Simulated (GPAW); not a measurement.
The system is SrC2.

```
Sr C
1.0
    -2.05715    2.05715    3.38300
     2.05715   -2.05715    3.38300
     2.05715    2.05715   -3.38300
Sr C
1 2
Direct
  0.00000 0.00000 0.00000
  0.58800 0.58800 0.00000
  0.41200 0.41200 0.00000
```

Program: GPAW 26.7.0. Alike in all runs: no spin polarisation; cell as given; cutoff (eV) 800; smearing fermi-dirac 0.05 eV.

Q: Order these runs on this cell by their band gap on the k mesh, lowest first.
A. level r2SCAN; potentials or basis GPAW PAW data sets (gpaw-data 1.2.1), pw; k mesh 7 × 7 × 7; band path GXYSGZS1NPY1Z,XP; band points 60
B. level PBE; potentials or basis GPAW PAW data sets (gpaw-data 1.2.1), pw; k mesh 9 × 9 × 9
C. level TB-mBJ; potentials or basis GPAW PAW data sets for LDA (gpaw-data 1.2.1), pw; k mesh 8 × 8 × 8

A: B (1.98 eV), A (2.34 eV), C (3.34 eV).

Caveats: an odd mesh through Γ misses points on the zone boundary, where band edges often lie (some runs); forces of over 1 eV/Å show positions far from the minimum, so gaps and moduli don't describe the material at rest (some runs); a model potential gives levels but no total energy (some runs).

A k mesh can miss the band edges, odd and even meshes differently.

Wall-clock times with 3 atoms in the input: PBE single point, 84 s; TB-mBJ single point, 2.9 min; r2SCAN band structure, 4.5 min. They ran on one thread of Arm Neoverse V2. Each time covers all that its run computed. The hosts were shared with other jobs, which can slow a run.
